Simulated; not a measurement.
input.yaml

```yaml
crystal:
  lattice:
    - [3.7500238339, 0.0, 0.0]
    - [-1.8750119169, 3.2476159049, 0.0]
    - [0.0, 0.0, 6.2348208942]
  atoms:
    - { symbol: Zr, position: [0.66666667, 0.33333333, 0.01250955] }
    - { symbol: Se, position: [0.33333333, 0.66666667, 0.75337843] }
    - { symbol: S, position: [0.0, 0.0, 0.23411203] }
basis:
  ecutwfc: 420
kpoints:
  mp_grid: { grid: [12, 12, 6] }
hamiltonian:
  xc: pbe
  dispersion: d3bj
scf:
  occupations: { method: gaussian, width: 0.02 }
output:
  forces: true
  stress: true
  eigenvalues: true
relax:
  adjacent_minimum: "off"
  f_tol: 0.01
  max_steps: 40
```

It can be run as
```bash
dft run input.yaml --threads 1 --pin off --backend cpu --events-out ev --progress --plain --runs-dir out  # memory cap (--max-ram) not shown
```

These are results of an electronic-structure code, DFT PBE+D3(BJ), scalar-relativistic, plane waves, PAW, not measurements.

Part of what the program printed, abridged:

```
Warning: output.stress: scf.convergence.dr2_threshold = 1e-7 eV (the SCF's general default) is looser than the 3e-10 eV advised for a printed stress (1e-10 eV for each atom of the cell: 3). ...
Pseudopotentials: kind: paw
Pseudopotential: Zr, paw, valence charge 12, recommended cutoff 420 eV (normal)
Pseudopotential: Se, paw, valence charge 16, recommended cutoff 420 eV (normal)
Pseudopotential: S, paw, valence charge 6, recommended cutoff 420 eV (normal)
Functional definition: PBE
Crystal: 3 atoms, lattice volume = 75.932 Å³
Basis set: ecut = 420 eV, 1521 PW (Γ), exchange–correlation on 54×54×90 points (8 copies of the dense FFT grid, shifted against one another)
Bands: 21, of which v1, the nominal top of the filled ones, is band 17 counted from 1 (16 counted from 0)
Symmetry: 6 space group operations
Space group: P3m1 (ITA 156), of the structure as read, at distance tolerance 4.2e-5 Å
k-points: 100 of 864 (time reversal used)
Initial density: superposition of atomic densities (neutral atoms: chi_scale 0, normalization atom), corrected by the library's trained network
Initial wavefunctions: pseudopotential atomic-orbital guess
Functional: x = pbe(κ = 0.804, μ = 0.21951497), c = pbe(β = 0.06672455)
SCF iter   1: F=—  HF=-10560.398370 eV  |F-HF|=—  |Δ(HF+E_count)|=         —  Δρ=1.40e-3  dr2=2.02e-3  ethr=1.77e-3  ⟨swp⟩=6.1  Hψ=9543  notcnv=0
SCF iter   2: F=—  HF=-10560.397856 eV  |F-HF|=—  |Δ(HF+E_count)|=   5.14e-4  Δρ=7.49e-4  dr2=3.88e-4  ethr=5.94e-6  ⟨swp⟩=2.0  Hψ=4711  notcnv=0
SCF iter   3: F=—  HF=-10560.398020 eV  |F-HF|=—  |Δ(HF+E_count)|=   1.63e-4  Δρ=2.03e-4  dr2=3.38e-5  ethr=1.14e-6  ⟨swp⟩=2.0  Hψ=2767  notcnv=0
SCF iter   4: F=—  HF=-10560.398038 eV  |F-HF|=—  |Δ(HF+E_count)|=   1.88e-5  Δρ=7.02e-5  dr2=5.24e-6  ethr=9.95e-8  ⟨swp⟩=2.0  Hψ=3701  notcnv=0
SCF iter   5: F=-10560.398039 eV  HF=-10560.398039 eV  |F-HF|=2.55e-7  |Δ(HF+E_count)|=   8.80e-7  Δρ=2.77e-5  dr2=8.65e-7  ethr=1.54e-8  ⟨swp⟩=2.0  Hψ=3700  notcnv=0
SCF iter   6: F=-10560.398040 eV  HF=-10560.398040 eV  |F-HF|=5.98e-8  |Δ(HF+E_count)|=   4.10e-7  Δρ=8.99e-6  dr2=1.14e-7  ethr=2.54e-9  ⟨swp⟩=2.0  Hψ=6886  notcnv=0
SCF 1 converged in 6 iterations: F = -10560.398040 eV  dr2 = 1.14e-7
relax step   1: F+E_penalty+E_count = -10560.39803967 eV  Δ(F+E_penalty+E_count) = +0.000e0 eV  max|allowed force component| = 1.502e-1 eV/Å  Δτ_max = 0.0000 Å  (6 SCF iters, dr2 threshold 2.50e-6 eV, accepted)
Initial density: handed on by an earlier stage of this run
Initial wavefunctions: those handed on with the density
SCF iter   1: F=—  HF=-10560.395390 eV  |F-HF|=—  |Δ(HF+E_count)|=         —  Δρ=2.17e-3  dr2=2.31e-3  ethr=6.62e-6  ⟨swp⟩=2.0  Hψ=7680  notcnv=0
SCF iter   2: F=—  HF=-10560.394756 eV  |F-HF|=—  |Δ(HF+E_count)|=   6.34e-4  Δρ=1.05e-3  dr2=5.52e-4  ethr=6.62e-6  ⟨swp⟩=2.7  Hψ=3658  notcnv=0
SCF iter   3: F=—  HF=-10560.394619 eV  |F-HF|=—  |Δ(HF+E_count)|=   1.37e-4  Δρ=2.04e-4  dr2=4.59e-5  ethr=1.62e-6  ⟨swp⟩=2.0  Hψ=4084  notcnv=0
SCF iter   4: F=—  HF=-10560.394624 eV  |F-HF|=—  |Δ(HF+E_count)|=   5.49e-6  Δρ=9.40e-5  dr2=1.32e-5  ethr=1.35e-7  ⟨swp⟩=2.0  Hψ=3700  notcnv=0
SCF iter   5: F=-10560.394624 eV  HF=-10560.394623 eV  |F-HF|=5.85e-8  |Δ(HF+E_count)|=   6.26e-7  Δρ=2.25e-5  dr2=1.08e-6  ethr=4.15e-9  ⟨swp⟩=3.0  Hψ=8304  notcnv=0
SCF 2 converged in 5 iterations: F = -10560.394624 eV  dr2 = 1.08e-6
relax step   2: F+E_penalty+E_count = -10560.39462356 eV  Δ(F+E_penalty+E_count) = +3.416e-3 eV  max|allowed force component| = 2.785e-1 eV/Å  Δτ_max = 0.0342 Å  (5 SCF iters, dr2 threshold 1.41e-6 eV, rejected (line search))
SCF iter   1: F=—  HF=-10560.399681 eV  |F-HF|=—  |Δ(HF+E_count)|=         —  Δρ=1.40e-3  dr2=9.75e-4  ethr=2.95e-5  ⟨swp⟩=3.0  Hψ=5213  notcnv=0
SCF iter   2: F=—  HF=-10560.399419 eV  |F-HF|=—  |Δ(HF+E_count)|=   2.62e-4  Δρ=6.70e-4  dr2=2.24e-4  ethr=2.87e-6  ⟨swp⟩=2.4  Hψ=4000  notcnv=0
SCF iter   3: F=—  HF=-10560.399378 eV  |F-HF|=—  |Δ(HF+E_count)|=   4.15e-5  Δρ=1.30e-4  dr2=1.74e-5  ethr=6.58e-7  ⟨swp⟩=2.0  Hψ=3975  notcnv=0
SCF iter   4: F=—  HF=-10560.399321 eV  |F-HF|=—  |Δ(HF+E_count)|=   5.71e-5  Δρ=5.89e-5  dr2=4.95e-6  ethr=5.11e-8  ⟨swp⟩=2.0  Hψ=3700  notcnv=0
SCF iter   5: F=—  HF=-10560.399320 eV  |F-HF|=—  |Δ(HF+E_count)|=   4.50e-7  Δρ=1.41e-5  dr2=3.94e-7  ethr=1.46e-8  ⟨swp⟩=2.0  Hψ=3700  notcnv=0
SCF iter   6: F=-10560.399320 eV  HF=-10560.399320 eV  |F-HF|=2.29e-10  |Δ(HF+E_count)|=   1.88e-7  Δρ=6.90e-6  dr2=5.49e-8  ethr=2.94e-10  ⟨swp⟩=5.0  Hψ=7907  notcnv=0
SCF 3 converged in 6 iterations: F = -10560.399320 eV  dr2 = 5.49e-8
relax step   3: F+E_penalty+E_count = -10560.39932029 eV  Δ(F+E_penalty+E_count) = -1.281e-3 eV  max|allowed force component| = 5.868e-3 eV/Å  Δτ_max = 0.0118 Å  (6 SCF iters, accepted)
SCF converged after 6 iterations
Free energy (F): -10560.399320 eV
Harris-Foulkes:  -10560.399320 eV  (|F-HF|=2.29e-10)
Internal energy: -10560.399320 eV  (E = F + TS)
E sigma→0 (E₀):  -10560.399320 eV
Fermi energy:    7.734534 eV
--- Per-component energies (eV) ---
  E_band       = -553.616915
  E_kinetic    = 557.458161
  E_local      = -3995.820076  (includes V_loc(G=0)·N_el)
  E_nonlocal   = -489.697588
  E_hartree    = 1808.288965
  E_xc         = -363.653313
  E_vxc        = -377.292202  (∫ρ·V_xc dr)
  E_paw        = -5464.577103  (= ΣΔE_a)
  E_vpaw       = 135.158283  (= ΣTr[D̂ρ^β])
  E_aug_tail   = -0.000561  (compensation charges beyond the density's cutoff)
  E_ewald      = -2611.354948
  E_disp       = -1.042857  (pairwise vdW)
  E_smearing   =  0.000000  (= −TS)
--- Forces (eV/Å), atoms counted from 1 ---
  atom   1  Zr     0.00000000     0.00000000     0.00219010
  atom   2  Se     0.00000000     0.00000000     0.00368619
  atom   3  S      0.00000000     0.00000000    -0.00586425
--- Stress (GPa, compression-positive) ---
       -2.538275       0.000000       0.000000
        0.000000      -2.538275       0.000000
        0.000000       0.000000      -1.668630
  P = ⅓ Tr σ = -2.2484 GPa (-22.484 kbar)
--- Band table (eV; the first three rows and the last of 100) ---
  k-point 0: bands = ["-41.9144", "-39.1559", "-39.1559", "-39.1488", "-39.1488", "-39.1444", "-19.9569", "-19.8383", "-19.8383", "-5.5012", "-4.2703", "2.9633", "4.5175", "4.5175", "7.1742", "7.4084", "7.4084", "8.6590", "8.6590", "9.3389", "11.9633"]
  k-point 1: bands = ["-41.9144", "-39.1559", "-39.1559", "-39.1488", "-39.1488", "-39.1444", "-19.9569", "-19.8383", "-19.8383", "-5.4622", "-4.3315", "3.1274", "4.5237", "4.5237", "6.7753", "7.3821", "7.3821", "8.6538", "8.6538", "9.4689", "12.0316"]
  k-point 2: bands = ["-41.9144", "-39.1559", "-39.1559", "-39.1488", "-39.1488", "-39.1444", "-19.9570", "-19.8383", "-19.8383", "-5.3699", "-4.4670", "3.5385", "4.5364", "4.5364", "6.0177", "7.3304", "7.3304", "8.6433", "8.6433", "9.6150", "12.1731"]
  k-point 99: bands = ["-41.8996", "-39.1555", "-39.1546", "-39.1489", "-39.1485", "-39.1439", "-19.9848", "-19.9758", "-19.9041", "-4.4222", "-4.2258", "3.6911", "3.9442", "4.1136", "5.2792", "5.4337", "5.4904", "9.3589", "9.7622", "9.9608", "12.2142"]
--- Relaxed structure (3 steps of the walk, 2 accepted, 0 SCFs on fresh bases) ---
  F+E_penalty+E_count = -10560.39932029 eV   max|allowed force component| = 5.868e-3 eV/Å
  atoms:
    - { symbol: Zr, position: [0.66666666, 0.33333333, 0.01341892] }
    - { symbol: Se, position: [0.33333333, 0.66666666, 0.75149092] }
    - { symbol: S, position: [0.0, 0.0, 0.23509016] }
```

The relaxation met its thresholds.

Timing: the PBE+D3(BJ) relaxation behind this (3 atoms in its input) took 53 s on one thread (processor not recorded). The program was a development build.
